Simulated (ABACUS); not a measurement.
Crystal: TiAs.

```xyz
4
Lattice="3.6802 0.0000 0.0000 -1.8401 3.1871 0.0000 0.0000 0.0000 6.0237" Properties=species:S:1:pos:R:3 pbc="T T T"
As    0.0400    2.1339    1.4846
As    1.8641    1.1089    4.5370
Ti   -0.0194   -0.0221   -0.0149
Ti    0.0015    0.0215    2.9072
```

The cell is a database's computed one.

The cell isn't the ideal one: atoms moved at random, drawn with an rms of 0.05 Å.

Below is the output of ABACUS 3.10.1 for this cell. Logs are shortened: lines on timing, memory, paths and dates and some standing lists are left out, and cuts for length are marked.

```text
ABACUS v3.10.1

               Atomic-orbital Based Ab-initio Computation at UStc

 ------------------------------------------------------------------------------------

 READING GENERAL INFORMATION
                           global_out_dir = OUT.TiAs/
                           global_in_card = INPUT
                               pseudo_dir = ./
                              orbital_dir =
                                    DSIZE = 4
                                    GSIZE = 1

 READING UNITCELL INFORMATION
                                    ntype = 2
                  lattice constant (Bohr) = 1.88973
              lattice constant (Angstrom) = 1

 READING ATOM TYPE 1
                               atom label = As
                      L=0, number of zeta = 1
                      L=1, number of zeta = 1
                      L=2, number of zeta = 1
             number of atom for this type = 2

 READING ATOM TYPE 2
                               atom label = Ti
                      L=0, number of zeta = 1
                      L=1, number of zeta = 1
                      L=2, number of zeta = 1
             number of atom for this type = 2

                        TOTAL ATOM NUMBER = 4
DIRECT COORDINATES
    atom                   x                   y                   z     mag                  vx                  vy                  vz
taud_As1            0.3456540000        0.6695430000        0.2464600000  0.0000        0.0000000000        0.0000000000        0.0000000000
taud_As2            0.6804810000        0.3479180000        0.7531990000  0.0000        0.0000000000        0.0000000000        0.0000000000
taud_Ti1            0.9912600000        0.9930800000        0.9975240000  0.0000        0.0000000000        0.0000000000        0.0000000000
taud_Ti2            0.0037780000        0.0067430000        0.4826350000  0.0000        0.0000000000        0.0000000000        0.0000000000

                          Volume (Bohr^3) = 476.791
                             Volume (A^3) = 70.6531

[... 244 lines left out ...]
----------------------------------------------------------
 E_KohnSham     -661.1425747499      -8995.3062069896
 E_Harris       -664.0346535732      -9034.6549580521
 E_Fermi        1.0171726432         13.8393437969
----------------------------------------------------------
[... 111 lines left out ...]
 Density error is 1.43976889811e-09
                          Error Threshold = 5.01687086334e-11
----------------------------------------------------------
     Energy           Rydberg                 eV
----------------------------------------------------------
 E_KohnSham     -661.2118631576      -8996.2489241398
 E_KS(sigma->0) -661.2106570027      -8996.2325135609
 E_Harris       -661.2118882359      -8996.2492653477
 E_band         -51.4814102703       -700.4405207522
 E_one_elec     -273.4681552982      -3720.7251336037
 E_Hartree      162.4739503603       2210.5715014694
 E_xc           -128.8448982825      -1753.0247748727
 E_Ewald        -421.3703476275      -5733.0376959750
 E_entropy(-TS) -0.0024123097        -0.0328211578
 E_descf        0.0000000000         0.0000000000
 E_exx          0.0000000000         0.0000000000
 E_Fermi        0.9832027522         13.3771597187
----------------------------------------------------------

 charge density convergence is achieved
 final etot is -8996.2489241 eV
 EFERMI = 13.377159719 eV

 STATE ENERGY(eV) AND OCCUPATIONS    NSPIN == 1
 1/41 kpoint (Cartesian) = 0.0000 0.0000 0.0000 (6243 pws)
       1       -43.7360     0.00625000
       2       -43.6899     0.00625000
       3       -22.0942     0.00625000
       4       -22.0877     0.00625000
       5       -22.0672     0.00625000
       6       -22.0650     0.00625000
[... 200 lines left out ...]
      32        14.9021    7.10743e-16
      33        15.6193    4.19017e-22

[... levels at 35 further k points ...]

------------------------------------------------------------------------------------------
 TOTAL-FORCE (eV/Angstrom)
------------------------------------------------------------------------------------------
                       As1        -0.4256466744        -0.0506749332        -0.1716642783
                       As2        -0.1855640242        -0.3896863575        -0.6351755241
                       Ti1         0.4054336133         0.4625507050        -0.1220986408
                       Ti2         0.2057770853        -0.0221894143         0.9289384432
------------------------------------------------------------------------------------------

----------------------------------------------------------------
 TOTAL-STRESS (KBAR)
----------------------------------------------------------------
       -39.3071413701         4.7446932380         0.5507243725
         4.7446932381       -28.8155562238         1.4883596755
         0.5507243725         1.4883596755       -19.2887741223
----------------------------------------------------------------
 TOTAL-PRESSURE: -29.137157 KBAR

 --------------------------------------------
 !FINAL_ETOT_IS -8996.2489241398197919 eV
 --------------------------------------------
```

Write the input and the command behind it.

Single point with PBEsol, no spin polarisation. The files as run (others can give the same):

INPUT
```
INPUT_PARAMETERS
suffix              TiAs
calculation         scf
basis_type          pw
pseudo_dir          ./
symmetry            1
dft_functional      pbesol
ecutwfc             84
pseudo_rcut         7
nspin               1
nbands              33
ks_solver           dav
smearing_method     fd
smearing_sigma      0.00367493
scf_thr             1e-08
scf_nmax            100
mixing_type         broyden
mixing_beta         0.7
cal_force           1
cal_stress          1
kpar                4
```

STRU
```
ATOMIC_SPECIES
As 74.9216 As.upf
Ti 47.8670 Ti.upf

LATTICE_CONSTANT
1.8897261246

LATTICE_VECTORS
3.6801875022 0.0000000000 0.0000000000
-1.8400937511 3.1871358676 0.0000000000
0.0000000000 0.0000000000 6.0236670400

ATOMIC_POSITIONS
Direct

As
0.0
2
0.3456540000 0.6695430000 0.2464600000 1 1 1
0.6804810000 0.3479180000 0.7531990000 1 1 1

Ti
0.0
2
-0.0087400000 -0.0069200000 -0.0024760000 1 1 1
0.0037780000 0.0067430000 0.4826350000 1 1 1
```

KPT
```
K_POINTS
0
Gamma
8 8 5 0 0 0
```

Potentials or basis: PseudoDojo NC SR 0.4.1 PBEsol standard, plane waves.
The run is started by
```bash
$ OMP_NUM_THREADS=1 mpirun -np 4 abacus > log
```

Caveat: there are fewer bands than atomic start orbitals, so a level may be missed at k points of high symmetry.

Timing: a run of the PBEsol single point behind this (4 atoms in its input) needed 5.4 min (wall time) on 4 MPI ranks of Intel Xeon Platinum 8488C (Sapphire Rapids). The host was shared with other jobs, which can slow a run.
